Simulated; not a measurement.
# Searching the electronic states of CmAs, part 2 of 2

Is CmAs magnetic at this level, in which order, and do all starts find it? Single-point runs from several starts follow. We look at CmAs: its deposited structure (space group Fm-3m, primitive cell doubled), with 4 atoms per cell. Source: COD entry 1008976; the sample's temperature and pressure aren't taken into account.

DFT r2SCAN, PAW, plane waves, scalar-relativistic. Earlier steps stand in the parts before.

## (7) Moments +- scaled by 0.5, plain SCF

Contents of input.yaml:

```yaml
crystal:
  lattice:
    - [-2.9505, -5.901, -2.9505]
    - [-2.9505, 0.0, -2.9505]
    - [2.9505, 0.0, -2.9505]
  atoms:
    - { symbol: Cm, position: [0.0, 0.5, 0.5], spin: 3.5 }
    - { symbol: Cm, position: [0.5, 0.5, 0.0], spin: -3.5 }
    - { symbol: As, position: [0.0, 0.0, 0.0] }
    - { symbol: As, position: [0.5, 0.0, 0.5] }
magnetization:
  spin_polarized: true
hamiltonian:
  xc: r2scan
  pseudopotentials: { kind: paw }
basis:
  ecutwfc: 500
kpoints:
  mp_grid: { grid: [4, 6, 5] }
scf:
  occupations: { method: fermi_dirac, width: 0.1 }
  lower_state_search: "off"
output:
  forces: true
  stress: true
  write_density: true
  write_potential: true
  elf: true
  volumetric_format: npy
```

Launch:

```sh
dft run input.yaml --threads 2 --pin off --max-ram 5120MiB --backend cpu --events-out ev --progress --plain --runs-dir out
```

Standard output (excerpt; [...] marks lines left out):

```text
[... 1 line as in an earlier run ...]
band count auto-derived: 45, from the close of a first SCF at 44 (N_el = 66.0; filled up to band 33; 44 by the electrons, moments and atoms)
[... 12 lines as in an earlier run ...]
Bands: 44, of which v1, the nominal top of the filled ones, is band 33 counted from 1 (32 counted from 0)
[... 10 lines as in an earlier run ...]
Starting moments: Σ|m| = 7 μB on 2 of 4 sites
[... 3 lines as in an earlier run ...]
SCF iter   1: F=-42108.459892 eV  HF=-42127.864567 eV  |F-HF|=1.94e1  |Δ(HF+E_count)|=         —  Δρ=1.65e-1 (↑1.65e-1 ↓1.65e-1)  dr2=2.67e1  dr2_τ=2.11e-1  dr2_m=2.16e1  M=0.000 μB ∫|m|=10.979 μB  β_m=1.00  ethr=3.10e-3  ⟨swp⟩=5.3  Hψ=6314  notcnv=0
[...]
[... 1 line as in an earlier run ...]
[...]
[... 1 line as in an earlier run ...]
[...]
[... 1 line as in an earlier run ...]
SCF iter   2: F=-42134.377345 eV  HF=-42134.377345 eV  |F-HF|=9.22e-9  |Δ(HF+E_count)|=   8.98e-9  Δρ=2.00e-7 (↑2.00e-7 ↓2.00e-7)  dr2=1.08e-10  dr2_τ=1.08e-12  dr2_m=7.01e-12  M=0.000 μB ∫|m|=14.221 μB  ethr=1.00e-12  ⟨swp⟩=8.6  Hψ=9710  notcnv=0
[...]
[... 1 line as in an earlier run ...]
SCF converged after 21 iterations (19 of them on 44 bands)
Magnetization: 0.0000 μB (33.0000 up, 33.0000 down)
Absolute magnetization: 14.2195 μB (∫|ρ↑−ρ↓|, with the PAW one-centre terms)
Spin contamination: 7.0177 ħ² per cell (⟨S²⟩ above its minimum at these occupations)
Per-site moments (μB) at R_I (Å): [(6.77117890877889, 1.2170812500000001), (-6.77117890877889, 1.2170812500000001), (-0.05688446581151252, 1.2170812500000001), (0.056884465811512276, 1.2170812500000001)]
Free energy (F): -42134.377345 eV
[...]
E sigma→0 (E₀):  -42134.368233 eV
Entropy (-TS):   -0.018223 eV (-4.556 meV/atom)
Fermi energy:    13.023812 eV
[... 33 lines left out: energy terms, forces, stress, bands ...]
```

Caution: an open 5f shell can settle in several states, and this one may not be the lowest; without spin-orbit coupling the 5f moments are spin alone, and levels and order of states can change in kind.

Run time: 32 s. Hardware: 2 threads of Intel Xeon Platinum 8488C (Sapphire Rapids), shared host; peak memory 0.9 GiB.

This is the state of step 3 again (antiferromagnetic), after 21 iterations.

## (8) A moment on one site alone, plain SCF

input.yaml, as its differences from that of step 7:

```diff
@@ -6,4 +6,4 @@
   atoms:
-    - { symbol: Cm, position: [0.0, 0.5, 0.5], spin: 3.5 }
-    - { symbol: Cm, position: [0.5, 0.5, 0.0], spin: -3.5 }
+    - { symbol: Cm, position: [0.0, 0.5, 0.5] }
+    - { symbol: Cm, position: [0.5, 0.5, 0.0], spin: 7.0 }
     - { symbol: As, position: [0.0, 0.0, 0.0] }
```

Launch:

```sh
dft run input.yaml --threads 2 --pin off --max-ram 5120MiB --backend cpu --events-out ev --progress --plain --runs-dir out
```

Standard output:

```text
[... 25 lines as in an earlier run ...]
Starting moments: Σ|m| = 7 μB on 1 of 4 sites
[... 2 lines as in an earlier run ...]
SCF iter   1: F=-41970.040988 eV  HF=-42128.259135 eV  |F-HF|=1.58e2  |Δ(HF+E_count)|=         —  Δρ=1.89e-1 (↑1.86e-1 ↓1.89e-1)  dr2=1.79e2  dr2_τ=3.14e-1  dr2_m=7.63e0  M=7.968 μB ∫|m|=7.988 μB  β_m=1.00  ethr=3.10e-3  ⟨swp⟩=5.4  Hψ=12748  notcnv=0
preconditioner: auto → Kerker (q_TF=auto, 2.534 Å⁻¹)  [metal: Δε(μ)=0.015 eV  Ē_g=9.615 eV  σ=0.100 eV  W_gap=0.04  n_scr=28 (ndim 8)  ℏωp=23.7 eV  f_vac=0.000  D(μ)=9.80/eV (n_scr^D=122)]
[... 1 line as in an earlier run ...]
SCF iter   2: F=-41412.715295 eV  HF=-42148.423845 eV  |F-HF|=7.36e2  |Δ(HF+E_count)|=    2.02e1  Δρ=4.95e-1 (↑2.67e-1 ↓4.95e-1)  dr2=8.24e2  dr2_τ=2.92e0  dr2_m=3.82e1  M=0.498 μB ∫|m|=1.002 μB  β_m=0.30  ethr=3.10e-3  ⟨swp⟩=4.4  Hψ=11532  notcnv=0  defer=5  κ⁻¹=1.0e0(r=1)
SCF iter   3: F=-42109.217959 eV  HF=-42124.389961 eV  |F-HF|=1.52e1  |Δ(HF+E_count)|=    2.40e1  Δρ=1.07e-1 (↑9.03e-2 ↓1.07e-1)  dr2=2.21e1  dr2_τ=1.11e0  dr2_m=4.63e0  M=6.643 μB ∫|m|=6.983 μB  β_m=1.00  ethr=3.10e-3  ⟨swp⟩=3.7  Hψ=9304  notcnv=0  defer=217  κ⁻¹=2.3e-2(r=2)
SCF iter   4: F=-42125.454560 eV  HF=-42121.348984 eV  |F-HF|=4.11e0  |Δ(HF+E_count)|=    3.04e0  Δρ=3.44e-2 (↑3.44e-2 ↓3.02e-2)  dr2=2.54e0  dr2_τ=1.45e-2  dr2_m=2.77e-1  M=6.528 μB ∫|m|=7.533 μB  β_m=1.00  ethr=3.10e-3  ⟨swp⟩=3.2  Hψ=8752  notcnv=0  κ⁻¹=7.2e-5(r=3)
SCF iter   5: F=-42127.402889 eV  HF=-42123.562390 eV  |F-HF|=3.84e0  |Δ(HF+E_count)|=    2.21e0  Δρ=3.31e-2 (↑3.12e-2 ↓3.31e-2)  dr2=3.11e-1  dr2_τ=1.56e-2  dr2_m=8.88e-1  M=5.614 μB ∫|m|=8.489 μB  β_m=1.20  ethr=3.10e-3  ⟨swp⟩=2.2  Hψ=7277  notcnv=0
Mixer restart at iter 5: flushing history
spin-set hold released at iteration 5 (site moments contracting): the magnetisation degrees of freedom join the quasi-Newton model from the next iteration; the mixer history was flushed
SCF iter   6: F=-42129.582468 eV  HF=-42124.877352 eV  |F-HF|=4.71e0  |Δ(HF+E_count)|=    1.31e0  Δρ=8.33e-2 (↑8.33e-2 ↓7.24e-2)  dr2=2.55e-1  dr2_τ=8.41e-2  dr2_m=5.64e0  M=3.049 μB ∫|m|=11.003 μB  β_m=1.20  ethr=4.72e-4  ⟨swp⟩=2.5  Hψ=8048  notcnv=0  κ⁻¹=1.0e0(r=1)
SCF iter   7: F=-42127.189930 eV  HF=-42124.868309 eV  |F-HF|=2.32e0  |Δ(HF+E_count)|=   9.04e-3  Δρ=1.98e-2 (↑1.98e-2 ↓1.10e-2)  dr2=4.34e-1  dr2_τ=7.15e-3  dr2_m=7.17e-2  M=6.510 μB ∫|m|=7.877 μB  β_m=1.20  ethr=3.87e-4  ⟨swp⟩=2.4  Hψ=8034  notcnv=0  κ⁻¹=5.4e-2(r=2)
SCF iter   8: F=-42127.671219 eV  HF=-42125.582882 eV  |F-HF|=2.09e0  |Δ(HF+E_count)|=   7.15e-1  Δρ=1.51e-2 (↑1.01e-2 ↓1.51e-2)  dr2=1.74e-1  dr2_τ=2.62e-3  dr2_m=8.57e-2  M=7.295 μB ∫|m|=7.874 μB  β_m=1.20  ethr=3.87e-4  ⟨swp⟩=2.2  Hψ=8036  notcnv=0  κ⁻¹=5.5e-3(r=3)
SCF iter   9: F=-42128.490787 eV  HF=-42126.888024 eV  |F-HF|=1.60e0  |Δ(HF+E_count)|=    1.31e0  Δρ=1.25e-2 (↑1.25e-2 ↓1.05e-2)  dr2=1.08e-1  dr2_τ=3.40e-3  dr2_m=8.06e-2  M=6.641 μB ∫|m|=8.333 μB  β_m=1.20  ethr=2.64e-4  ⟨swp⟩=2.2  Hψ=7879  notcnv=0  κ⁻¹=3.2e-3(r=4)
[... 71 lines left out ...]
Mixer restart at iter 80: flushing history
iteration 80: the SCF's residuals had fallen too slowly under its mixing. It goes on by minimising its free energy, and can end on another state than longer mixing would; under `scf.algorithm: density_mixing` no SCF does so, but by `scf.convergence.dm_fallback`
SCF iter  81: F=-42131.613928 eV  HF=-42131.710937 eV  |F-HF|=9.70e-2  |Δ(HF+E_count)|=   5.90e-1  Δρ=6.14e-3 (↑2.47e-3 ↓6.14e-3)  dr2=9.55e-2  dr2_τ=5.55e-4  dr2_m=4.39e-3  M=5.978 μB ∫|m|=8.933 μB  ethr=2.87e-11  ⟨swp⟩=4.2  Hψ=36956  notcnv=0
SCF iter  82: F=-42131.684621 eV  HF=-42131.703528 eV  |F-HF|=1.89e-2  |Δ(HF+E_count)|=   7.41e-3  Δρ=2.35e-3 (↑2.35e-3 ↓1.62e-3)  dr2=1.93e-2  dr2_τ=9.67e-5  dr2_m=3.26e-4  M=5.980 μB ∫|m|=8.956 μB  ethr=2.87e-11  ⟨swp⟩=4.0  Hψ=26034  notcnv=0
SCF iter  83: F=-42131.702763 eV  HF=-42131.702739 eV  |F-HF|=2.37e-5  |Δ(HF+E_count)|=   7.89e-4  Δρ=1.60e-4 (↑1.54e-4 ↓1.60e-4)  dr2=2.02e-5  dr2_τ=9.16e-7  dr2_m=1.87e-5  M=5.985 μB ∫|m|=8.951 μB  ethr=2.87e-11  ⟨swp⟩=4.1  Hψ=24968  notcnv=0
SCF iter  84: F=-42131.702967 eV  HF=-42131.702968 eV  |F-HF|=7.78e-7  |Δ(HF+E_count)|=   2.29e-4  Δρ=2.30e-5 (↑2.30e-5 ↓1.33e-5)  dr2=5.59e-7  dr2_τ=3.27e-8  dr2_m=1.26e-7  M=5.984 μB ∫|m|=8.950 μB  ethr=2.87e-11  ⟨swp⟩=2.2  Hψ=17385  notcnv=0
SCF iter  85: F=-42131.702969 eV  HF=-42131.702969 eV  |F-HF|=6.20e-8  |Δ(HF+E_count)|=   4.06e-7  Δρ=5.20e-6 (↑5.20e-6 ↓3.96e-6)  dr2=5.36e-8  dr2_τ=9.84e-10  dr2_m=3.85e-9  M=5.984 μB ∫|m|=8.950 μB  ethr=2.87e-11  ⟨swp⟩=2.1  Hψ=15054  notcnv=0
SCF iter  86: F=-42131.702969 eV  HF=-42131.702969 eV  |F-HF|=6.20e-8  |Δ(HF+E_count)|=  2.91e-11  Δρ=5.20e-6 (↑5.20e-6 ↓3.96e-6)  dr2=5.36e-8  dr2_τ=9.84e-10  dr2_m=3.85e-9  M=5.984 μB ∫|m|=8.950 μB  ethr=2.87e-11  ⟨swp⟩=2.1  Hψ=15054  notcnv=0
SCF 1, on 44 bands, converged in 86 iterations: F = -42131.702969 eV; the run's SCF on all bands comes behind
The result of the SCF on 44 bands, without a stress, told ahead of the SCF on all bands, whose result is the run's:
SCF converged after 86 iterations
Stability not told: the SCF's own minimisation came to no verdict on its close; the lowest value that the minimisation read is 1.8e-2 (residual 4.3e-4): no lower mode is shown, and none is ruled out
Magnetization: 5.9844 μB (35.9922 up, 30.0078 down)
Absolute magnetization: 10.2784 μB (∫|ρ↑−ρ↓|, with the PAW one-centre terms)
Spin contamination: 4.0052 ħ² per cell (⟨S²⟩ above its minimum at these occupations)
Per-site moments (μB) at R_I (Å): [(-0.9684178141958212, 1.2170812500000001), (6.7821337852559225, 1.2170812500000001), (-0.04328734786908098, 1.2170812500000001), (-0.07704562282845591, 1.2170812500000001)]
Free energy (F): -42131.702969 eV
Harris-Foulkes:  -42131.702969 eV  (|F-HF|=6.20e-8)
Internal energy: -42131.684597 eV  (E = F + TS)
E sigma→0 (E₀):  -42131.693783 eV
Entropy (-TS):   -0.018372 eV (-4.593 meV/atom)
Fermi energy:    12.993840 eV
--- Per-component energies (eV) ---
  E_band       = -408.855204
  E_kinetic    = 922.529707
  E_local      = -6878.126377  (includes V_loc(G=0)·N_el)
  E_nonlocal   = 220.213368
  E_hartree    = 3200.881764
  E_xc         = -481.857426
  E_vxc        = -587.809931  (∫ρ·V_xc dr)
  E_paw        = -31535.863839  (= ΣΔE_a)
  E_vpaw       = -520.252108  (= ΣTr[D̂ρ^β])
  E_aug_tail   = -0.000012  (compensation charges beyond the density's cutoff)
  E_vtau       = 32.827842  (kinetic-family band-sum trace: ∫τ·v_τ [+ j·A + Jᵃ·Aᵃ] dr)
  E_ewald      = -7578.164301
  E_core_change = -1.297480  (= ΣΔE_core)
  E_smearing   = -0.018372  (= −TS)
  E_closure    = 0.000000  (closes the sum)
  Σ components = -42131.702969   (vs F -42131.702969, Δ=0.00e0)
--- Forces (eV/Å), atoms counted from 1 ---
  atom   1  Cm     0.00000000     0.00000000    -0.00000000
  atom   2  Cm    -0.00000000     0.00000000    -0.00000000
  atom   3  As     0.00000000     0.00000000    -0.00000000
  atom   4  As     0.00000000     0.00000000    -0.00000000
  max |Σ_I F_I| component: 1.89e-28 eV/Å
--- Band table (eV; the first three rows and the last of 84) ---
  k-point 0 ↑: bands = ["-40.2593", "-37.4881", "-22.1248", "-22.1207", "-22.1116", "-22.1110", "-22.1099", "-22.1069", "-22.1052", "-22.0970", "-22.0966", "-22.0945", "-9.5901", "-9.5108", "-9.5075", "-7.7133", "-7.6384", "-7.6251", "1.4287", "2.3756", "9.3941", "9.4013", "9.4757", "9.6760", "9.6967", "9.6982", "9.7333", "10.4037", "10.6962", "10.7039", "10.7134", "12.1812", "12.4586", "12.7385", "12.9303", "13.6309", "13.9761", "14.0996", "14.4765", "14.5413", "14.5457", "14.6085", "15.0061", "15.0931"]
[... 3 lines left out ...]
Bands: 45, of which v1, the nominal top of the filled ones, is band 33 counted from 1 (32 counted from 0)
Initial density: handed on by an earlier stage of this run
Starting moments: Σ|m| = 7 μB on 1 of 4 sites; this step starts from the density that it was given
iter 1 solved again at ethr=1.09e-8 eV; its pass at ethr=3.10e-3 eV (dr2=7.17e-6 eV) is discarded
SCF iter   1: F=-42131.702969 eV  HF=-42131.702969 eV  |F-HF|=6.20e-8  |Δ(HF+E_count)|=         —  Δρ=5.20e-6 (↑5.20e-6 ↓3.99e-6)  dr2=5.38e-8  dr2_τ=9.90e-10  dr2_m=3.83e-9  M=5.984 μB ∫|m|=8.950 μB  β_m=1.20  ethr=1.09e-8  ⟨swp⟩=3.8  Hψ=26229  notcnv=0
preconditioner: auto → Kerker (q_TF=auto, 2.534 Å⁻¹)  [metal: Δε(μ)=0.064 eV  Ē_g=10.936 eV  σ=0.100 eV  W_gap=0.16  n_scr=28 (ndim 8)  ℏωp=23.7 eV  f_vac=0.000  D(μ)=0.51/eV (n_scr^D=0)]
[... 1 line as in an earlier run ...]
SCF iter   2: F=-42131.702969 eV  HF=-42131.702969 eV  |F-HF|=1.10e-8  |Δ(HF+E_count)|=   1.15e-7  Δρ=1.98e-6 (↑1.90e-6 ↓1.98e-6)  dr2=1.83e-8  dr2_τ=1.30e-10  dr2_m=1.84e-10  M=5.984 μB ∫|m|=8.950 μB  ethr=8.14e-11  ⟨swp⟩=10.3  Hψ=22278  notcnv=0
SCF 2 converged in 2 iterations: F = -42131.702969 eV  dr2 = 1.83e-8
[... 1 line as in an earlier run ...]
SCF converged after 88 iterations (86 of them on 44 bands)
Magnetization: 5.9844 μB (35.9922 up, 30.0078 down)
Absolute magnetization: 10.2784 μB (∫|ρ↑−ρ↓|, with the PAW one-centre terms)
Spin contamination: 4.0052 ħ² per cell (⟨S²⟩ above its minimum at these occupations)
Per-site moments (μB) at R_I (Å): [(-0.9684177350078366, 1.2170812500000001), (6.782137069196824, 1.2170812500000001), (-0.04328739722810522, 1.2170812500000001), (-0.07704667649130695, 1.2170812500000001)]
Free energy (F): -42131.702969 eV
Harris-Foulkes:  -42131.702969 eV  (|F-HF|=1.10e-8)
Internal energy: -42131.684598 eV  (E = F + TS)
E sigma→0 (E₀):  -42131.693783 eV
Entropy (-TS):   -0.018371 eV (-4.593 meV/atom)
Fermi energy:    12.993860 eV
--- Per-component energies (eV) ---
  E_band       = -408.855459
  E_kinetic    = 922.529688
  E_local      = -6878.121793  (includes V_loc(G=0)·N_el)
  E_nonlocal   = 220.209609
  E_hartree    = 3200.878886
  E_xc         = -481.857649
  E_vxc        = -587.810238  (∫ρ·V_xc dr)
  E_paw        = -31535.861546  (= ΣΔE_a)
  E_vpaw       = -520.250357  (= ΣTr[D̂ρ^β])
  E_aug_tail   = -0.000012  (compensation charges beyond the density's cutoff)
  E_vtau       = 32.827851  (kinetic-family band-sum trace: ∫τ·v_τ [+ j·A + Jᵃ·Aᵃ] dr)
  E_ewald      = -7578.164301
  E_core_change = -1.297480  (= ΣΔE_core)
  E_smearing   = -0.018371  (= −TS)
  E_closure    = -0.000000  (closes the sum)
  Σ components = -42131.702969   (vs F -42131.702969, Δ=0.00e0)
--- Forces (eV/Å), atoms counted from 1 ---
  atom   1  Cm    -0.00000000     0.00000000    -0.00000000
  atom   2  Cm     0.00000000     0.00000000    -0.00000000
  atom   3  As     0.00000000     0.00000000    -0.00000000
  atom   4  As    -0.00000000     0.00000000    -0.00000000
  max |Σ_I F_I| component: 2.02e-28 eV/Å
--- Stress (GPa, compression-positive) ---
        0.760358      -0.001387      -0.028517
       -0.001760       0.898904      -0.001760
       -0.028517      -0.001387       0.760358
  P = ⅓ Tr σ = 0.8065 GPa (8.065 kbar)
--- Band table (eV; the first three rows and the last of 84) ---
  k-point 0 ↑: bands = ["-40.2593", "-37.4880", "-22.1249", "-22.1208", "-22.1116", "-22.1111", "-22.1099", "-22.1070", "-22.1052", "-22.0971", "-22.0966", "-22.0946", "-9.5901", "-9.5108", "-9.5075", "-7.7133", "-7.6384", "-7.6250", "1.4287", "2.3756", "9.3940", "9.4013", "9.4756", "9.6759", "9.6967", "9.6981", "9.7333", "10.4039", "10.6963", "10.7041", "10.7134", "12.1813", "12.4586", "12.7386", "12.9304", "13.6309", "13.9762", "14.0997", "14.4766", "14.5413", "14.5457", "14.6085", "15.0062", "15.0931", "15.4792"]
[... 3 lines left out ...]
```

Caution: an open 5f shell can settle in several states, and this one may not be the lowest; without spin-orbit coupling the 5f moments are spin alone, and levels and order of states can change in kind.

Wall time 5.5 min (2 threads of Intel Xeon Platinum 8488C (Sapphire Rapids), shared host); peak memory 1.6 GiB.

End: ferrimagnetic (magnetic neighbours of Cm2 with a moment over 0.3 of its own that point the other way: 0 of 4 at 4.17 Å, 0 of 6 at 5.90 Å), site moments Cm1 -0.97, Cm2 6.78 μB, total 5.98 μB per cell, no gap on the k-mesh. Against step 2, the lowest until now, it is 678 meV/atom higher.

The maps below are laid out on this run's own conventional cell (a, b, c = 5.901, 5.901, 5.901 Å).

Density in a lattice plane of the grid's cell (edges 5.90 and 5.90 Å, at 0.000 of the third edge), which holds Cm and As. It is the smooth density of the valence electrons, not physical close to the nuclei.

Ten even steps from ' ' (0.08 e/Å³) to '@' (33.91 e/Å³):
```
++--..              ..::::::..              ..--
                      ......                    
                                                
                                                
                                                
                                                
                                                
....                                          ..
::::..              ..--++--..              ..::
----..              ::**@@**::              ..--
::::..              ..--++--..              ..::
....                                          ..
                                                
                                                
                                                
                                                
                                                
                      ......                    
++--..              ..::::::..              ..--
@@**::              ..------..              ::**
```
Columns run along the first of these edges and rows up along the second, over one cell in 24 and 20 even steps from the bottom left corner. Atoms in the plane (fractional): Cm at (0.00, 0.50), Cm at (0.50, 0.00), As at (0.00, 0.00), As at (0.50, 0.50).

Spin density (up less down) in a lattice plane of the grid's cell (edges 5.90 and 5.90 Å, at 0.000 of the third edge), which holds Cm and As.

Ten even steps from ' ' (-1.41 e/Å³) to '@' (0.38 e/Å³):
```
##################++==--::--**@@@@%%############
##################**++++##%%**##################
####################****%%@@%%##################
########################%%%%%%##################
################################################
%%##########################################%%%%
%%****######################################%%@@
##++++**####################################**%%
::--==++##############################%%@@@@**--
  ..++%%%%%%##########################%%%%%%++..
::--**@@@@%%##############################++==--
##%%**####################################**++++
%%@@%%######################################****
%%%%%%##########################################
################################################
####################%%%%%%######################
####################%%@@%%****##################
####################**%%##++++**################
##############%%@@@@**--::--==++################
##############%%%%%%++..  ..++%%%%%%############
```
Columns run along the first of these edges and rows up along the second, over one cell in 24 and 20 even steps from the bottom left corner. Atoms in the plane (fractional): Cm at (0.00, 0.50), Cm at (0.50, 0.00), As at (0.00, 0.00), As at (0.50, 0.50).

## (9) Comparing the starts

```tsv
step	iterations	state	moments of Cm1 Cm2 (μB)	total (μB)	gap (eV)	pressure (GPa)	above lowest (meV/atom)
2	19	1	6.79 6.79	13.98	none	1.5	0.0
3	16	2	6.77 -6.77	0.00	none	1.5	9.4
4	32	4	0.00 0.00	0.00	none	-2.5	3065
5	10	1	6.79 6.79	13.98	none	1.5	0.0
6	27	1	6.79 6.79	13.98	none	1.5	0.0
7	21	2	6.77 -6.77	0.00	none	1.5	9.4
8	88	3	-0.97 6.78	5.98	none	0.8	678
```

States are numbered from the lowest. Starts by step: 2 parallel moments, plain SCF; 3 opposed moments +-, plain SCF; 4 no spin polarisation; 5 spin on, no moments given (the program may seed its own), plain SCF; 6 parallel moments scaled by 0.03, plain SCF; 7 moments +- scaled by 0.5, plain SCF; 8 a moment on one site alone, plain SCF.

The 7 runs of this session took 9 min in all, from 21 s to 5.5 min each.

Decimal logarithm of the largest residual (eV) by iteration, counted through all cycles of a run:

```tsv
iteration	step 2	step 3	step 4	step 5	step 6	step 7	step 8
1	1.1	1.1	2.0	0.4	2.0	1.4	2.3
2	0.0	-0.1	2.1	0.0	1.3	0.8	2.9
3	-0.5	-0.5	1.4	-0.8	1.3	-0.2	1.3
4	-1.3	-1.2	-0.3	-1.9	0.3	-0.9	0.4
5	-1.7	-1.7	-1.1	-2.9	-1.1	-1.1	-0.1
9	-4.1	-4.1	-0.9	-6.5	-2.8	-3.6	-1.0
17	-8.9	-	-3.6	-	-6.8	-8.7	-1.3
25	-	-	-5.6	-	-5.6	-	-1.5
33	-	-	-	-	-	-	-1.3
41	-	-	-	-	-	-	-4.0
48	-	-	-	-	-	-	-5.3
56	-	-	-	-	-	-	-5.0
64	-	-	-	-	-	-	-7.0
72	-	-	-	-	-	-	-7.3
80	-	-	-	-	-	-	-7.3
88	-	-	-	-	-	-	-7.7
```

## (10) What came out

What follows sums up all 2 parts.

| quantity | value |
| --- | --- |
| distinct states | 4 from 7 converged runs |
| lowest state from plain starts | ferromagnetic |
| its moments | Cm1 6.79, Cm2 6.79 μB |
| total moment | 13.98 μB per cell |
| gap on the k-mesh | none |
| pressure | 1.5 GPa |
| largest force | 0.000 eV/Å |
| next state | antiferromagnetic, 9.4 meV/atom higher |
| highest state | non-magnetic (no spin polarisation), 3065 meV/atom higher |

Distinct end states: 4, from 7 converged runs. Switching spin polarisation off costs 3065 meV/atom in free energy, smearing entropy included. The best antiferromagnetic state lies 9.4 meV/atom above the best ferromagnetic one. The search isn't exhaustive: larger magnetic cells and non-collinear orders weren't tried. State 4 reads as a saddle point, which a small push may leave. Spin–orbit coupling is left out, and with it any orbital moment of an open f shell. The mesh has less symmetry than the lattice, which lowers the symmetry of the run.
